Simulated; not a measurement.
## InAs under changes of volume

One of the cells (28.529 Å³/atom); the others are scaled copies at fixed shape and fractional positions:

```
In As
1.0
     4.31140    0.00000    0.00000
    -2.15570    3.73378    0.00000
     0.00000    0.00000    7.08879
In As
2 2
Direct
  0.33333 0.66667 0.00059
  0.66667 0.33333 0.50059
  0.33333 0.66667 0.37491
  0.66667 0.33333 0.87491
```

Measurements of this composition are mostly on another form, of space group No. 216.

```yaml
Program: an electronic-structure code
Functional: PBE
Potentials_or_basis: PseudoDojo stringent (PBE files)
Cutoff: 1415 eV
Density_cutoff: 5660 eV
k_mesh: 7 × 7 × 4
Occupations: fermi-dirac, width 0.05 eV
Spin: no spin polarisation
```

| volume (Å³/atom) | energy over the lowest point (meV/atom) | pressure (GPa) | largest force (eV/Å) |
| --- | --- | --- | --- |
| 26.817 | 48.79 | 6.1 | 0.024 |
| 27.387 | ? | ? | ? |
| 27.958 | 15.94 | 3.2 | 0.014 |
| 28.529 | 6.65 | 2.0 | 0.009 |
| 29.099 | 1.48 | 0.9 | 0.004 |
| 29.670 | 0.00 | -0.1 | 0.000 |
| 30.240 | 1.81 | -0.9 | 0.004 |

**Question.** What does the run at 27.387 Å³/atom give?

**Answer.** Energy over the lowest point 29.82 meV/atom; pressure 4.6 GPa; largest force 0.019 eV/Å.

Worked out: A Birch-Murnaghan fit of order 3 (a polynomial in V^(-2/3)) to the other rows has its minimum at 29.63 Å³/atom with B0 = V·E''(V) = 49 GPa and B' = 4.6 at fixed shape and positions, which overstates the stiffness. It gives 29.82 meV/atom at 27.387 Å³/atom, against the run's 29.82, and -dE/dV = 4.6 GPa, against 4.6.

Energies are extrapolated to zero smearing.

Cost: 7 timed runs behind this (PBE single point; inputs of 4 atoms) needed 27 to 48 s of wall time each (median 30 s), on 2 threads of Arm Neoverse V1. Launch command: `dft run input.yaml --threads 2 --pin off --max-ram 5120MiB --backend cpu --events-out ev --progress --plain --runs-dir out`. The hosts were shared, and the program was a development build.
